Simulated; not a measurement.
Donors, acceptors and traps in HfS₂ (P-3m1)

Plane-wave DFT, PBE+D3(BJ), scalar-relativistic PAW potentials, cutoff 420 eV, no spin-orbit coupling; collinear spin where a cell may carry moments. Host HfS₂ (P-3m1), Kohn–Sham gap 0.85 eV. Supercells of the given numbers of host atoms, atoms relaxed at the host's cell, one site and start each; cells this small leave errors of tenths of an eV. Charged cells carry image-charge and alignment terms; levels count from the valence band top. Some unstarred entries come from a computed database and may never have been made.

```tsv
defect	host atoms	levels between neighbouring charges (eV)
Ni on a Hf site (a)	27	(+1/0) under the valence top, (0/-1) 0.36
Ta on a Hf site (a)	27	(+1/0) 0.65, (0/-1) over the conduction bottom
Te on a S site (d)	27	(+1/0) at the valence top, (0/-1) over the conduction bottom
S vacancy (site d)	27	(+2/+1) over the conduction bottom, (+1/0) over the conduction bottom
P on a S site (d)	48	(+1/0) under the valence top, (0/-1) 0.16
Zr on a Hf site (a)	48	(+1/0) under the valence top, (0/-1) over the conduction bottom
```

**Question.** Which charge does each defect take with the Fermi level 0.1 eV inside either band edge, and what does it do to the carriers?

**Answer.** A charge q is lowest where E(q) + qE_F is least, so a level marks the Fermi energy at which two charges cost the same; where a level to a lower charge lies under the one before it, the charge between is skipped.
- Ni on a Hf site (a): 0 near the valence top, -1 near the conduction bottom; deep acceptor.
- Ta on a Hf site (a): +1 near the valence top, 0 near the conduction bottom; deep donor.
- Te on a S site (d): 0 near the valence top, 0 near the conduction bottom; neutral across this gap.
- S vacancy (site d): +2 near the valence top, +2 near the conduction bottom; donor with its level within 0.2 eV of the conduction band or above it (the potential alignment is flagged as doubtful, which leaves tenths of an eV).
- P on a S site (d): 0 near the valence top, -1 near the conduction bottom; acceptor with its level within 0.2 eV of the valence band or below it (partly filled band).
- Zr on a Hf site (a): 0 near the valence top, 0 near the conduction bottom; neutral across this gap.

Where marked, a charge state leaves a partly filled band, of the host or of a defect level that is degenerate or spread by the small cell, so the level is doubtful. Only the charges computed compete, so others of either sign may be missing and a defect may be amphoteric. A level outside the gap means that the carrier costs less in a host band than on the defect. Shallow levels can't be resolved in cells this small, and a functional that widens the gap moves the band edges away from deep levels, so a level near an edge here may be deep in the real crystal.

Spin-orbit coupling, left out, matters for the members with heavy elements.

Cost: about 310 core-minutes for the runs cited, on Arm Neoverse V2, AMD EPYC 7R43 (Zen 3), Intel Xeon Platinum 8259CL (Skylake/Cascade Lake) and other processors (shared hosts).